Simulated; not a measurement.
**CaMg14ZnO16 — ²⁵Mg NMR of the central transition**

Cell: a computed structure from the Materials Project (it need not be an observed phase).

Space group P4/mmm (No. 123); a = 8.5979, c = 4.3247 Å.

| site | Wyckoff | site symmetry | x | y | z |
| --- | --- | --- | --- | --- | --- |
| Ca | 1a | 4/mmm | 0.0000 | 0.0000 | 0.0000 |
| Mg2 | 2f | mmm. | 0.5000 | 0.0000 | 0.0000 |
| Mg4 | 4m | m2m. | 0.2557 | 0.0000 | 0.5000 |
| Mg6 | 4o | m2m. | 0.2505 | 0.5000 | 0.5000 |
| Mg12 | 4j | m.2m | 0.2531 | 0.2531 | 0.0000 |
| Zn | 1c | 4/mmm | 0.5000 | 0.5000 | 0.0000 |
| O17 | 4l | m2m. | 0.0000 | 0.2633 | 0.0000 |
| O18 | 4n | m2m. | 0.5000 | 0.2489 | 0.0000 |
| O21 | 4k | m.2m | 0.2501 | 0.2501 | 0.5000 |
| O25 | 1b | 4/mmm | 0.0000 | 0.0000 | 0.5000 |
| O26 | 2e | mmm. | 0.5000 | 0.0000 | 0.5000 |
| O28 | 1d | 4/mmm | 0.5000 | 0.5000 | 0.5000 |

One atom of each set is listed.

Method: Kohn–Sham DFT, PBE, plane waves and PAW, scalar-relativistic, 420 eV cutoff, Γ-centred 3×3×6 k-points, Fermi–Dirac smearing 0.02 eV.

²⁵Mg has I = 5/2 and Q = 199.4 mb (Pyykkö 2018); at 16.4 T its Larmor frequency is ν₀ = 42.8 MHz. Only the quadrupole interaction is simulated: positions count from each site's isotropic chemical shift, and shift anisotropy, dipolar and J coupling are left out, though they dominate static lines narrower than about 10 kHz.

Question: What does the ²⁵Mg spectrum (static powder) show for each site?

Answer: 

```
site         first shell  C_Q (MHz)     η  P_Q (MHz)  δ_QIS (ppm)  breadth (kHz)
 Mg2  6 O at 2.04–2.16 Å      -8.00  0.03       8.00         -210           48.1
 Mg4  6 O at 2.10–2.20 Å      0.655  0.79      0.720        -1.70          0.539
 Mg6  6 O at 2.15–2.16 Å      0.729  0.14      0.731        -1.75          0.436
Mg12  6 O at 2.12–2.18 Å      -1.43  0.05       1.43        -6.72           1.56
```

δ_QIS = −(ν_Q²/30ν₀²)[I(I+1) − 3/4](1 + η²/3) × 10⁶ ppm with ν_Q = 3|C_Q|/[2I(2I−1)]; it falls as 1/B₀² in ppm, and the breadth as 1/B₀ in kHz.

Time and hardware: a run of the calculation behind this (32 atoms in its input) took 79 s of wall time on one thread of Arm Neoverse V1. Command: `dft run input.yaml --threads 1 --pin off --max-ram 2560MiB --backend cpu --events-out ev --progress --plain --runs-dir out`. The host was shared with other jobs. The program was a development build.
